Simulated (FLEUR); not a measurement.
The system is NbB2.

```
CELL_PARAMETERS angstrom
3.08600 0.00000 0.00000
-1.54300 2.67255 0.00000
0.00000 0.00000 3.30600
ATOMIC_POSITIONS crystal
Nb 0.00000 0.00000 0.00000
B 0.66667 0.33333 0.50000
B 0.33333 0.66667 0.50000
```

| Item | Value |
| --- | --- |
| Program | FLEUR MaX-R8.1 (later development tree) |
| Task | single point |
| Functional | PBEsol |
| Potentials or basis | all-electron |
| Basis | FLAPW |
| Kmax | 4.77 1/bohr |
| k mesh | 10 × 10 × 8 |
| Occupations | fermi-dirac, width 0.05 eV |
| Spin | no spin polarisation |
| Gmax | 14.8 1/bohr |
| Muffin-tin radii | Nb 2.61, B 1.51 bohr |
| lmax | Nb 10, B 8 |
| lnonsphr | Nb 10, B 8 |
| Local orbitals a species | Nb 5, B 3 |
| Max iterations | 60 |
| Mixing factor | 0.05 |
| Mixer | Anderson |
| Mixer history | 15 |

On this cell: largest force under 0.003 eV/Å; band gap on the k mesh none (metal or under the smearing width).

The same run follows on a disturbed copy (atoms moved at random, drawn with an rms of 0.05 Å):

```
Nb B
1.0
     3.08600    0.00000    0.00000
    -1.54300    2.67255    0.00000
     0.00000    0.00000    3.30600
Nb B
1 2
Direct
  0.99811 0.99417 0.01043
  0.66036 0.33009 0.49481
  0.34040 0.65553 0.51806
```

Task: What does the disturbed cell give?

Result: The energy (extrapolated to zero smearing) moves by +13.7 meV/atom; largest force 0.932 eV/Å; band gap on the k mesh none (metal or under the smearing width).

Forces in eV/Å, atoms in the order of the input:
```
Nb   0.104 -0.039 -0.203
B    0.683 -0.300  0.559
B   -0.787  0.340 -0.356
```

Timing: of two timed runs behind this (PBEsol single point; inputs of 3 atoms), the shorter took 19 s of wall time and the longer 5.1 min, on 4 MPI ranks of AMD EPYC 9R45 (Zen 5). Launch command: `inpgen -f crystal.txt -profile fastHighL; mpirun -n 4 fleur_MPI -pe_per_kpt 1`. The hosts were shared with other jobs.
